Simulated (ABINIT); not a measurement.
# HgS in ABINIT: the effect of functional

Crystal: HgS.

```xyz
2
Lattice="0.0000 2.9259 2.9259 2.9259 0.0000 2.9259 2.9259 2.9259 0.0000" Properties=species:S:1:pos:R:3 pbc="T T T"
Hg    0.0000    0.0000    0.0000
S     4.3888    4.3888    4.3888
```

Measurements of this composition are mostly on another form, of space group No. 152.

Alike in all runs:

| Quantity | Value |
| --- | --- |
| Program | ABINIT 10.8.3 (patched build) |
| Task | band structure |
| Potentials or basis | JTH PAW PBE v2.0 |
| Cutoff | 653 eV |
| k mesh | 8 × 8 × 8 |
| Occupations | fermi-dirac, width 0.05 eV |
| Spin | no spin polarisation |

Task: One run gave: pressure 8.6 GPa. Which functional did it use?
A. WC
B. BLYP
C. PBEsol
D. LDA
E. revPBE

Result: B.

```tsv
functional	pressure (GPa)
LDA	-1.0
PBEsol	1.0
RPBE	6.6
BLYP	8.6
AM05	1.5
r2SCAN	2.8
SCAN	1.6
revPBE	6.0
PW91	4.4
WC	1.3
```

Caveats: the PAW data sets were made with another functional, which shifts forces and pressure a little.

Runs at the PBE level aren't shown here.

Cost: 10 timed runs behind this (inputs of 2 atoms) took 2.9 to 11 min of wall time each (median 3.1 min), on one thread of Intel Xeon Platinum 8375C (Ice Lake). For example: RPBE band structure, 2.9 min; r2SCAN band structure, 11 min. This isn't a like-for-like benchmark. The hosts were shared with other jobs.
